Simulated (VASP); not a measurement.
A run of VASP 6.6.1:

File INCAR:

```
AGGAC = 1.0
AGGAX = 1.0
ALDAC = 0.0
ALDAX = 1.0
ALGO = Fast
EDIFF = 1E-6
EDIFFG = -0.005
ENCUT = 600
GGA = B5
IBRION = 2
ISIF = 3
ISMEAR = -1
IVDW = 12
LASPH = True
LCHARG = False
LREAL = False
LWAVE = False
NELM = 80
NSW = 40
PREC = Accurate
SIGMA = 0.05
VDW_A1 = 0.4298
VDW_A2 = 4.2359
VDW_S6 = 1.0
VDW_S8 = 2.6996
```

File KPOINTS:

```
k-points
0
Gamma
  8 8 2
```

The input POSCAR:

```
ScTe
1.0
    4.0969000000      0.0000000000      0.0000000000
   -2.0484500000      3.5480194768      0.0000000000
    0.0000000000      0.0000000000     13.6020000000
Te Sc
4 4
Direct
    0.0000000000      0.0000000000      0.5000000000
    0.0000000000      0.0000000000      0.0000000000
    0.6666666667      0.3333333333      0.7500000000
    0.3333333333      0.6666666667      0.2500000000
    0.6666666667      0.3333333333      0.3817000000
    0.3333333333      0.6666666667      0.8817000000
    0.6666666667      0.3333333333      0.1183000000
    0.3333333333      0.6666666667      0.6183000000
```

Potentials or basis: VASP PAW PBE potentials, release 64 (Te, Sc_sv).

The run is started by

```console
$ cat potpaw_PBE.64/Te/POTCAR potpaw_PBE.64/Sc_sv/POTCAR > POTCAR
$ mpirun -np 1 vasp_std > vasp.out
```

Hardware: 1 thread of Intel(R) Xeon(R) 6975P-C (Granite Rapids) (shared host).

Task: How long does it take, and how much memory?

Result: It took 24 min on 1 thread of Intel(R) Xeon(R) 6975P-C (Granite Rapids), on a shared host, peak memory 0.51 GiB. Counts: scf iterations 137, k points 20, ion steps 11.
